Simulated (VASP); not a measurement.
**Te2Pd (Merenskyite) under changes of volume**

One of the cells (24.593 Å³/atom); the others are scaled copies at fixed shape and fractional positions:

```
CELL_PARAMETERS angstrom
4.06323 0.00000 0.00000
-2.03162 3.51886 0.00000
0.00000 0.00000 5.16015
ATOMIC_POSITIONS crystal
Te 0.66667 0.33333 0.75000
Te 0.33333 0.66667 0.25000
Pd 0.00000 0.00000 0.00000
```

* Program: VASP 6.6.1
* Functional: PBEsol
* Potentials or basis: VASP PAW PBE potentials, release 64 (Te, Pd)
* Cutoff: 520 eV
* k mesh: 8 × 8 × 5
* Occupations: fermi-dirac, width 0.05 eV
* Spin: no spin polarisation

```tsv
volume (Å³/atom)	energy over the lowest point (meV/atom)	pressure (GPa)	largest force (eV/Å)
22.664	58.07	9.9	1.399
23.147	32.55	7.1	1.152
23.629	?	?	?
24.593	0.00	0.4	0.533
25.075	1.25	-1.3	0.361
25.558	7.46	-2.9	0.204
```

What does the run at 23.629 Å³/atom give?

Energy over the lowest point 14.93 meV/atom; pressure 4.6 GPa; largest force 0.928 eV/Å.

Worked out: A Birch-Murnaghan fit of order 3 (a polynomial in V^(-2/3)) to the other rows has its minimum at 24.72 Å³/atom with B0 = V·E''(V) = 92 GPa and B' = 4.8 at fixed shape and positions, which overstates the stiffness. It gives 14.95 meV/atom at 23.629 Å³/atom, against the run's 14.93, and -dE/dV = 4.6 GPa, against 4.6.

Energies are extrapolated to zero smearing.

Caveats: the PAW data sets were made with another functional, which shifts forces and pressure a little; the cell's inner coordinates are idealised or old, which leaves forces on the atoms.

Timing: 6 timed runs behind this (PBEsol equation of state; inputs of 3 atoms) took 18 to 20 s of wall time each (median 19 s), on one MPI rank of Intel Xeon 6975P-C (Granite Rapids). Launch command: `mpirun -np 1 vasp_std > vasp.out`. The hosts were shared with other jobs.
